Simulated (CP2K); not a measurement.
Crystal: SnS2 (Berndtite-2T).

```
Sn S
1.0
     3.63900    0.00000    0.00000
    -1.81950    3.15147    0.00000
     0.00000    0.00000    5.86800
Sn S
1 2
Cartesian
  0.0000 0.0000 0.0000
  1.8195 1.0505 4.4010
  0.0000 2.1010 1.4670
```

Program: CP2K 2026.2. Alike in all runs: no spin polarisation; cell as given; k mesh 8 × 8 × 5.

Order these runs on this cell by their pressure, lowest first.
A. level PBEsol; potentials or basis POTENTIAL_UZH Sn GTH-PBE-q4, S GTH-PBE-q6; TZVP-MOLOPT-PBE-GTH basis; smearing fermi-dirac 0.05 eV; EPS_DEFAULT 1.0E-10; NGRIDS 4; CUTOFF of the grids 450 Ry
B. level LDA; potentials or basis GTH_POTENTIALS Sn GTH-PADE-q4, S GTH-PADE-q6; TZVP-MOLOPT-PBE-GTH basis; smearing fermi-dirac 0.1 eV; EPS_DEFAULT 1.0E-9; NGRIDS 5; CUTOFF of the grids 450 Ry; points a segment of the path (NPOINTS) 10; bands added on the path 4
C. level r2SCAN; potentials or basis POTENTIAL_UZH Sn GTH-SCAN-q4, S GTH-SCAN-q6; TZVP-MOLOPT-SCAN-GTH basis; smearing fermi-dirac 0.01 eV; EPS_DEFAULT 1.0E-9; NGRIDS 5; CUTOFF of the grids 675 Ry; points a segment of the path (NPOINTS) 8; bands added on the path 4

C (-2.9 GPa), B (-1.1 GPa), A (4.5 GPa).

Caveats: the basis of atomic orbitals isn't converged, which shifts pressures, moduli and gaps; the potentials were made for another functional, which shifts forces and pressure (some runs); this functional lacks dispersion, which binds the layers, so the pressure and a relaxed spacing across them are unreliable (some runs).

Wall time of the runs with 3 atoms in the input: LDA band structure, 13 s on one thread of Arm Neoverse V1; r2SCAN band structure, 37 s on one thread of Arm Neoverse V1; PBEsol single point, 48 s on one thread of AMD EPYC 7571. Launch command of the longest: `OMP_NUM_THREADS=1 cp2k.psmp -i sns2_scf.inp -o sns2_scf.out`. The times give a sense of scale, and aren't a controlled comparison. The hosts were shared, so the times are rough.
